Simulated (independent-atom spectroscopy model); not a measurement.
**TlPPd₅: electron backscattering and penetration**

Material: TlPPd₅, density 11.436 g/cm³ (from a DFT-relaxed cell). Monte Carlo simulation with 6000 electron tracks, free-atom Dirac elastic cross sections and the Joy-Luo stopping power; no straggling, secondaries or channelling.

Input settings:

```yaml
task: "sem"
elements: ["Tl", "P", "Pd"]
counts: [1, 1, 5]
density: 11.436   # g/cm^3
beam_energy: [7, 10, 30]   # keV
tilt: 60   # deg
```

Beam tilt 60° from the normal.

```csv
beam (keV),backscatter coefficient,mean exit energy / beam energy,depth holding 99 % of tracks (nm),median deposition depth (nm),radius holding 90 % of exits (nm)
7,0.57,0.79,150,37,86
10,0.57,0.80,250,65,150
30,0.58,0.82,1500,390,830
```

Run: 1.1 s of CPU time on 1 thread of Intel(R) Xeon(R) Processor @ 2.60GHz (shared host), peak memory 0.87 GiB.
